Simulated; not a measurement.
The system is MnSe.

```xyz
2
Lattice="0.0000 2.7343 2.7343 2.7343 0.0000 2.7343 2.7343 2.7343 0.0000" Properties=species:S:1:pos:R:3 pbc="T T T"
Se    2.7343    2.7343    2.7343
Mn    0.0000    0.0000    0.0000
```

The cell is a database's computed one.

| Item | Value |
| --- | --- |
| Program | unnamed code |
| Task | relaxation of cell and atoms |
| Functional | BLYP |
| Dispersion | D3(BJ) |
| Potentials or basis | all-electron LAPW, scalar-relativistic |
| Basis error allowed | 0.001 eV/atom |
| k mesh | 8 × 8 × 8 |
| Occupations | fermi-dirac, width 0.05 eV |
| Spin | collinear spin, ferromagnetic start |
| Starting moments | [0.0, 4.0] μB |

At the start: volume 20.44 Å³/atom.

Where does the relaxation end?

Over 5 steps the energy falls by 44.1 meV/atom and the volume is 18.01 Å³/atom (-11.9 %); space group Fm-3m (No. 225, to 0.05 Å); moment 4.31 μB per cell.

Step by step:
| step | energy change (eV) | largest force (eV/Å) | volume (Å³) |
| --- | --- | --- | --- |
| 1 | 0.0000 | 0.0000 | 40.89 |
| 2 | -0.0881 | 0.0000 | 36.21 |
| 3 | -0.0881 | 0.0000 | 36.10 |
| 4 | -0.0882 | 0.0000 | 36.01 |
| 5 | -0.0882 | 0.0000 | 36.01 |

Final structure:
```
CELL_PARAMETERS angstrom
0.00000 2.62105 2.62105
2.62105 0.00000 2.62105
2.62105 2.62105 0.00000
ATOMIC_POSITIONS crystal
Se 0.50000 0.50000 0.50000
Mn 0.00000 0.00000 0.00000
```

Caveat: a cell with one magnetic atom can't hold antiferromagnetic order, which such compounds often take.

The BLYP+D3(BJ) cell relaxation behind this (2 atoms in its input) needed 45 s on 2 threads of Arm Neoverse V2, with a peak memory of 0.4 GiB. The command was `dft run input.yaml --threads 2 --pin off --max-ram 6144MiB --backend cpu --events-out ev --progress --plain --runs-dir out`. The host was shared, and the program was a development build.
